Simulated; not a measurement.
**Convergence of LaTl**

```yaml
crystal:
  lattice:
    - [3.93600, 0.00000, 0.00000]
    - [0.00000, 3.93600, 0.00000]
    - [0.00000, 0.00000, 3.93600]
  atoms:
    - { symbol: La, position: [0.00000, 0.00000, 0.00000] }
    - { symbol: Tl, position: [0.50000, 0.50000, 0.50000] }
```

Atoms are numbered in the order listed.

The cell is COD entry 1523872, as deposited and not checked against the literature; nothing was relaxed.

No spin–orbit coupling, which matters for the heavy atoms here.

The calculation used DFT, PBE, all-electron LAPW, scalar-relativistic.

Settings: a Γ-centred 10×10×10 k mesh, Fermi–Dirac smearing of 0.05 eV, basis error target 0.25 meV/atom, no spin polarisation. One setting is then changed at a time.

```json
{"basis error target (meV/atom)": "0.25 (base)", "free energy less the base's (meV/atom)": "0.0", "P (GPa)": "2.30", "cutoff chosen (eV)": "178"}
{"basis error target (meV/atom)": "3", "free energy less the base's (meV/atom)": "0.5", "P (GPa)": "2.30", "cutoff chosen (eV)": "135"}
{"basis error target (meV/atom)": "10", "free energy less the base's (meV/atom)": "?", "P (GPa)": "2.31", "cutoff chosen (eV)": "116"}
{"basis error target (meV/atom)": "30", "free energy less the base's (meV/atom)": "?", "P (GPa)": "2.33", "cutoff chosen (eV)": "99"}
{"basis error target (meV/atom)": "0.1", "free energy less the base's (meV/atom)": "0.0", "P (GPa)": "2.30", "cutoff chosen (eV)": "195"}
```

Give the missing entry: row "10", column "free energy less the base's (meV/atom)".

1.7.

Fill in "free energy less the base's (meV/atom)" for the row "30".

5.2.

Timing: 5 timed runs behind this (inputs of 2 atoms) took 11 to 80 s of wall time each (median 16 s), on one thread of Arm Neoverse N1 (where recorded). Launch command of the longest: `dft run input.yaml --threads 1 --pin off --max-ram 2048MiB --backend cpu --events-out ev --progress --plain --runs-dir out`. Some hosts were shared, and the program was a development build.
